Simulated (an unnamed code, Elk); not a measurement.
Do two all-electron codes agree on ZrRh?

```
CELL_PARAMETERS angstrom
3.28272 0.00000 0.00000
0.00000 3.28272 0.00000
0.00000 0.00000 3.28272
ATOMIC_POSITIONS crystal
Zr 0.50000 0.50000 0.50000
Rh 0.00000 0.00000 0.00000
```

Atoms are numbered in the order listed.

Structure from Materials Project entry mp-2808 (possibly hypothetical), not relaxed further.

Spin polarisation is left out, and whether a magnetic state lies lower isn't shown here.

Methods: DFT, PBE, all-electron LAPW, scalar-relativistic (unnamed code); DFT, PBE, all-electron APW+lo, Dirac cores, scalar-relativistic bands (Elk 11.2.3 with local patches).

For LAPW: a Γ-centred 12×12×12 k mesh, Fermi–Dirac smearing of 0.05 eV, basis error target 1 meV/atom, no spin polarisation. Elk uses a Γ-centred 9×9×9 k mesh, Fermi–Dirac smearing of 0.0816 eV, R·Kmax = 8 on the mean sphere radius, lmax = 10.

Levels are in eV from the Fermi level of each run, named by the unnamed code's filling and matched by band index.

```json
{"quantity": "third level below zero at X (0.000, 0.500, 0.000)", "unnamed code": "-2.456", "Elk": "-2.411", "difference": "+0.045"}
{"quantity": "highest filled level at X (0.000, 0.500, 0.000)", "unnamed code": "-1.234", "Elk": "-1.193", "difference": "+0.041"}
{"quantity": "lowest empty level at X (0.000, 0.500, 0.000)", "unnamed code": "0.169", "Elk": "0.213", "difference": "+0.044"}
{"quantity": "third empty level at X (0.000, 0.500, 0.000)", "unnamed code": "0.788", "Elk": "0.837", "difference": "+0.049"}
{"quantity": "third level below zero at M (0.500, 0.500, 0.000)", "unnamed code": "-3.567", "Elk": "-3.528", "difference": "+0.039"}
{"quantity": "highest filled level at M (0.500, 0.500, 0.000)", "unnamed code": "-0.293", "Elk": "-0.256", "difference": "+0.037"}
{"quantity": "lowest empty level at M (0.500, 0.500, 0.000)", "unnamed code": "1.146", "Elk": "1.178", "difference": "+0.032"}
{"quantity": "third empty level at M (0.500, 0.500, 0.000)", "unnamed code": "1.699", "Elk": "1.741", "difference": "+0.042"}
{"quantity": "third level below zero at Γ (0.000, 0.000, 0.000)", "unnamed code": "-2.363", "Elk": "-2.326", "difference": "+0.037"}
{"quantity": "lowest empty level at Γ (0.000, 0.000, 0.000)", "unnamed code": "1.057", "Elk": "1.094", "difference": "+0.037"}
{"quantity": "third empty level at Γ (0.000, 0.000, 0.000)", "unnamed code": "4.148", "Elk": "4.216", "difference": "+0.068"}
```

(1) How closely do the listed levels (all under 8 eV) agree, and where least?

Results:

(1) On average within 43 meV; the largest difference is 68 meV, for the third empty level at Γ (0.000, 0.000, 0.000). Mesh, smearing or basis can differ between the runs, so the differences give a measure of numerical error and don't rank the programs.

Wall time with 2 atoms in the input: unnamed code, 15 s, on one thread (processor not recorded). The unnamed code was a development build.
